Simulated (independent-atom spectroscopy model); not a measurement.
Simulated characterisation of K₂Al₂Sb₂O₇

Density 3.664 g/cm³ (from a cell in the Crystallography Open Database); formula mass 488 g/mol; mass fractions K 16.0 %, Al 11.1 %, Sb 49.9 %, O 23.0 %.

**Photon attenuation.** Computed as the mass-weighted sum of elemental attenuation coefficients from the Elam tables.

```tsv
hν (keV)	μ/ρ (cm²/g)	half-value layer (mm)	photo (%)	coherent (%)	incoherent (%)
1.8	1806	0.00105	99.7	0.3	0.0
5	557.4	0.00339	99.5	0.5	0.0
10.6	76.62	0.0247	97.9	2.0	0.1
17.48	19.69	0.0961	95.1	4.4	0.6
40	10.49	0.180	96.2	2.5	1.2
100	0.9697	1.95	81.1	5.9	13.0
112	0.7389	2.56	76.9	6.3	16.8
122.1	0.6054	3.12	73.2	6.6	20.2
140.5	0.4456	4.25	66.4	7.0	26.6
200	0.2319	8.16	46.2	7.0	46.7
```

**Core-loss edges.** Calculated core-loss signals from Born partial cross sections, each subshell integrated from its own tabulated edge; fine structure, white lines and giant resonances are missing. Listed are K, p, d and f edges from 35 to 3200 eV; where a pair is split by more than 0.35 of the window only the lower edge is given, and overlap of windows is ignored.

Conditions: 80 keV beam, collection semi-angle 20 mrad, window 100 eV.

| edge (eV) | assignment | relative intensity | cross section (b) |
| --- | --- | --- | --- |
| 72 | Al L2,3 | 100.0 | 213000 |
| 96 | Sb N2,3 | 15.2 | 32400 |
| 295 | K L2,3 | 14.6 | 31100 |
| 528 | Sb M4,5 | 7.3 | 15600 |
| 532 | O K | 3.7 | 2230 |
| 766 | Sb M3 | 0.45 | 953 |
| 1559 | Al K | 0.064 | 137 |

**Electron mean free paths.** Calculated: TPP-2M for λ, Dirac partial waves of free atoms for elastic scattering, and the effective attenuation length L = λ(1 − 0.738 ω), ω being the single-scattering albedo. The TPP-2M gap parameter is set to 0, which shortens the paths if the solid is an insulator. Both formulas are extrapolated above 2 keV.

TPP-2M valence count per formula unit: 60; free-electron plasmon energy 19.3 eV.

```tsv
energy (eV)	inelastic λ (nm)	elastic (nm)	transport (nm)	albedo	attenuation length (nm)
100	0.516	0.416	0.827	0.384	0.370
300	0.908	0.696	2.41	0.273	0.725
381	1.06	0.796	3.15	0.253	0.865
700	1.64	1.14	6.32	0.206	1.39
1200	2.47	1.60	12.8	0.162	2.18
1260	2.57	1.65	13.6	0.159	2.27
2000	3.71	2.23	25.8	0.126	3.36
8000	11.7	6.06	210	0.053	11.2
```

**Photoelectron survey.** Simulated survey. Each area is atoms × Dirac-Hartree-Slater cross section × dipole angular factor (unpolarised light) × TPP-2M mean free path, with flat transmission and tabulated elemental binding energies, so there are no chemical shifts. The TPP-2M gap parameter is set to 0, which shortens the paths if the solid is an insulator. Listed are full shells bound by more than 14 eV, with kinetic energy above 150 eV and area above 1 % of the strongest (a doublet is listed only if both partners pass the cuts on binding and kinetic energy, and then whole if its stronger partner passes 1 %); Auger lines and the 2s levels of N, O and F are left out, and shallow levels are bands in real solids.

Conditions: photon energy 1486.7 eV, 54.7° between source and analyser.

Peaks as binding energy (eV) (assignment, relative intensity): 18.3 (K 3p, 3.1), 32.1 (Sb 4d5/2, 15.8), 33.3 (Sb 4d3/2, 11.0), 34.8 (K 3s, 2.5), 72.6 (Al 2p, 4.5), 95.6 (Sb 4p, 23.8), 117.8 (Al 2s, 6.2), 153.2 (Sb 4s, 6.8), 294.6 (K 2p3/2, 19.2), 297.3 (K 2p1/2, 9.8), 378.6 (K 2s, 16.1), 528.2 (Sb 3d5/2, 100.0), 532.0 (O 1s, 63.2), 537.5 (Sb 3d3/2, 68.6), 766.4 (Sb 3p3/2, 49.7), 812.7 (Sb 3p1/2, 22.9), 940.0 (Sb 3s, 14.1).
